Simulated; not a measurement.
The calculation used DFT PBE, scalar-relativistic, plane waves, PAW. All cells share a 420 eV cutoff and Γ-centred k meshes spaced at most about 0.3 Å⁻¹ (2π included). No spin polarisation.

Temperature and zero-point effects are left out.

Two relaxed structures of SnCl₂:

A.

```cif
data_structure
_symmetry_space_group_name_H-M 'I4/mmm'
_symmetry_Int_Tables_number 139
_cell_length_a 5.0912
_cell_length_b 5.0912
_cell_length_c 16.0325
_cell_angle_alpha 90.000
_cell_angle_beta 90.000
_cell_angle_gamma 90.000
_cell_volume 415.57
loop_
_atom_site_label
_atom_site_type_symbol
_atom_site_symmetry_multiplicity
_atom_site_Wyckoff_symbol
_atom_site_fract_x
_atom_site_fract_y
_atom_site_fract_z
_atom_site_occupancy
Sn1 Sn 4 e 0.00000 0.00000 0.29390 1
Cl1 Cl 8 g 0.00000 0.50000 0.36150 1
```

B.

```cif
data_structure
_symmetry_space_group_name_H-M 'P-42_1m'
_symmetry_Int_Tables_number 113
_cell_length_a 6.8177
_cell_length_b 6.8177
_cell_length_c 4.0467
_cell_angle_alpha 90.000
_cell_angle_beta 90.000
_cell_angle_gamma 90.000
_cell_volume 188.09
loop_
_atom_site_label
_atom_site_type_symbol
_atom_site_symmetry_multiplicity
_atom_site_Wyckoff_symbol
_atom_site_fract_x
_atom_site_fract_y
_atom_site_fract_z
_atom_site_occupancy
Sn1 Sn 2 b 0.00000 0.00000 0.50000 1
Cl1 Cl 4 e 0.26044 0.76044 0.16251 1
```

Question: Which form is favoured at zero pressure, and by what margin per atom?

Answer: B is lower, by 32 meV/atom. A has space group I4/mmm (No. 139), 34.6 Å³/atom and a gap of 2.30 eV on its mesh; B has space group P-42_1m (No. 113), 31.3 Å³/atom and a gap of 0.73 eV. In A, around Sn lie 4 Cl at 2.77 Å; Cl has 2 Sn at 2.77 Å. In B, Sn has 4 Cl at 2.77 Å; Cl has 2 Sn at 2.77 Å. Both come from invented guesses. The lowest form computed isn't among them: it has space group Pnma (No. 62), 30.7 Å³/atom, is reached from a cell as deposited in COD and lies 125 meV/atom below the best shown. Checks on B: imaginary modes on a 1×1×2 q mesh (to 93i cm⁻¹).

No dispersion correction is applied, so the spacing and binding between layers, chains or molecules are poorly described (I4/mmm, P-42_1m), and this can change margins and order among such cells. Kohn–Sham gaps at this level usually fall short of measured ones. Cells relaxed within their symmetry can be saddle points. Some types were kept out of the candidates beforehand, so the set may lack a known form.
